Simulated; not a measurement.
Set up this calculation, as the native input.

```
Task                : single point
Functional          : PBEsol
Potentials or basis : built-in PAW
Cutoff              : 420 eV (not typed: the program's choice for these potentials)
k mesh              : 11 × 11 × 11
Occupations         : fermi-dirac, width 0.05 eV
Spin                : no spin polarisation
```

Crystal: CuPd.

```xyz
2
Lattice="1.3546 0.7821 4.2190 -1.3546 0.7821 4.2190 0.0000 -1.5641 4.2190" Properties=species:S:1:pos:R:3 pbc="T T T"
Pd    0.0000    0.0000    6.3284
Cu    0.0000    0.0000    0.0000
```

The cell comes from a database or a generator and needn't be the stable form of this composition.

One way to write it, as run:

input.yaml

```yaml
crystal:
  lattice:
    - [1.3545766024, 0.782065166, 4.2189548006]
    - [-1.3545766024, 0.782065166, 4.2189548006]
    - [0.0, -1.5641303321, 4.2189548006]
  atoms:
    - { symbol: Pd, position: [0.5, 0.5, 0.5] }
    - { symbol: Cu, position: [0.0, 0.0, 0.0] }
hamiltonian:
  xc: pbesol
  pseudopotentials: { kind: paw }
kpoints:
  mp_grid: { grid: [11, 11, 11] }
scf:
  occupations: { method: fermi_dirac, width: 0.05 }
output:
  forces: true
  stress: true
  eigenvalues: true
```

Potentials or basis: built-in PAW.

The run is started by

```console
$ dft run input.yaml --threads 2 --pin off --max-ram 5632MiB --backend cpu --events-out ev --progress --plain --runs-dir out
```

Results of the run:

```
Pressure               : -4.0 GPa
Band gap on the k mesh : none (metal or under the smearing width)
```

Caveat: the PAW data sets come from PBE, with cores solved anew for the run's functional, which leaves a small shift of forces and pressure.

Wall time 2 s on 2 threads of Arm Neoverse V2, with other jobs on the host, peak memory 0.36 GiB.
